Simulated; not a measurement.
**TaN on a mismatched substrate**

Computed with an electronic-structure code, DFT r2SCAN, scalar-relativistic, plane waves, PAW. (500 eV cutoff, 18×18×10 k-mesh, Gaussian smearing of 0.10 eV, no spin polarisation)

Starting point, cell and atoms relaxed:

```
CELL_PARAMETERS angstrom
3.13446 0.00000 0.00000
-1.56723 2.71452 0.00000
0.00000 0.00000 6.08686
ATOMIC_POSITIONS crystal
Ta 0.33333 0.66667 0.03128
Ta 0.66667 0.33333 0.53128
N 0.33333 0.66667 0.35372
N 0.66667 0.33333 0.85372
```

The a-b plane is strained alike in both directions, as on a substrate, while c and the atoms relax within the symmetry that the strain leaves. Stress is positive in compression; energies are free energies at the smearing used, per atom. In a metal the modulus and the response of c depend on the k mesh and the smearing, and in simple metals such as Al they can be off by tens of per cent.

Spin–orbit coupling is left out, which can shift energies with elements as heavy as these.

```
strain (%) c (Å)  σ in plane (GPa)  ΔE (meV/atom)
      -4.5  6.2832             19.68          66.20
      -3.0  6.2205             12.25          28.12
      -1.5  6.1558              5.68           6.70
      +0.0  6.0869              0.00           0.00
      +1.5  6.0175             -5.12           6.30
      +3.0  5.9487             -9.76          24.52
      +4.5  5.8792            -13.87          53.51
```

**Question.** Get the biaxial modulus twice, from the stresses and from the energies of the innermost pair.

**Answer.** From stress: M = −Δσ/Δε = (5.68 − (-5.12)) / 0.030 = 360 GPa. Two in-plane directions each store σε/2, so the energy density is Mε²: M = (mean ΔE)/(V ε²) = 6.50 meV / (12.948 Å³ × 0.015²) × 0.16022 GPa Å³/meV = 358 GPa. The two agree.

**Question.** How well does Mε², with M from the stresses, predict the outermost points?

**Answer.** 58.9 meV predicted against 66.2 computed at -4.5 %; 58.9 meV predicted against 53.5 computed at +4.5 %. Compression costs more than stretching, the usual sign of bonds that stiffen as they shorten.

**Question.** How does c respond, and up to what thickness can a film with 1 % or 2 % misfit stay coherent on a thick substrate?

**Answer.** c answers with ε_c = −0.76 ε. In an isotropic solid that ratio is 2ν/(1 − ν), so ν = r/(2 + r) = 0.27. A film of thickness h stores Mε²h per area, 36.0 mJ/m² per nm at 1 %. The Matthews–Blakeslee balance for pure edge misfit dislocations, h = b/(8πf(1 + ν)) × (ln(h/b) + 1), with b taken as the in-plane vector a = 3.13 Å, solved by iteration, gives 3.3 nm at f = 1 % and 1.1 nm at 2 %. This is an isotropic estimate in which the moduli cancel; the real Burgers vector, glide system, anisotropy and slow kinetics can shift it by a factor of a few, mostly upward.

This wurtzite form isn't the usual stable structure of the compound.

Wall times with 4 atoms in the input, where recorded: r2SCAN single point, 13 s; r2SCAN cell relaxation (6 runs), 75 s to 1.7 min each. They ran on one thread of AMD EPYC 9R45 (Zen 5). Launch command: `dft run input.yaml --threads 1 --pin off --max-ram 2560MiB --backend cpu --events-out ev --progress --plain --runs-dir out`. The times give a sense of scale, and aren't a controlled comparison. The hosts were shared, so the times are rough. The program was a development build.
